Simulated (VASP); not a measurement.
Write the native input for VASP 6.6.1 that does the following.

| Property | Result |
| --- | --- |
| Task | single point |
| Functional | PBE |
| Potentials or basis | VASP PAW PBE potentials, release 64 (Te, Sn_d, Cu) |
| Cutoff | 520 eV |
| k mesh | 8 × 8 × 8 |
| Occupations | fermi-dirac, width 0.05 eV |
| Spin | no spin polarisation |
| Further INCAR settings | ALGO = Normal; EDIFF = 1e-07; NBANDS = 36 |

The structure of Cu2SnTe3 lies in POSCAR:

```
Cu2SnTe3
1.0
   -2.2049550000      6.5467730000      3.0568340000
    2.2049550000     -6.5467730000      3.0568340000
    2.2049550000      6.5467730000     -3.0568340000
Te Sn Cu
3 1 2
Direct
    0.9594480000      0.9594480000      0.0000000000
    0.3384600000      0.0187500000      0.3197100000
    0.6990400000      0.0187500000      0.6802900000
    0.2661530000      0.7661530000      0.5000000000
    0.9097580000      0.7394505000      0.1703075000
    0.5691430000      0.7394505000      0.8296925000
```

The cell comes from a database or a generator and needn't be the stable form of this composition.

The input as run:

INCAR

```
ALGO = Normal
EDIFF = 1E-7
ENCUT = 520
GGA = PE
ISIF = 2
ISMEAR = -1
LASPH = T
LCHARG = T
LELF = T
LREAL = F
LVHAR = T
LWAVE = F
NBANDS = 36
NELM = 100
PREC = Accurate
SIGMA = 0.05
```

KPOINTS

```
k-points
0
Gamma
  8 8 8
```

Potentials or basis: VASP PAW PBE potentials, release 64 (Te, Sn_d, Cu).

The run is started by

```console
$ cat potpaw_PBE.64/Te/POTCAR potpaw_PBE.64/Sn_d/POTCAR potpaw_PBE.64/Cu/POTCAR > POTCAR
$ mpirun -np 1 vasp_std > vasp.out
```

Results of the run:

```
Pressure               : 0.3 GPa
Largest force          : 0.015 eV/Å
Band gap on the k mesh : none (metal or under the smearing width)
```

It took 19 min on 1 thread of Intel(R) Xeon(R) 6975P-C (Granite Rapids) (shared host), peak memory 0.79 GiB.
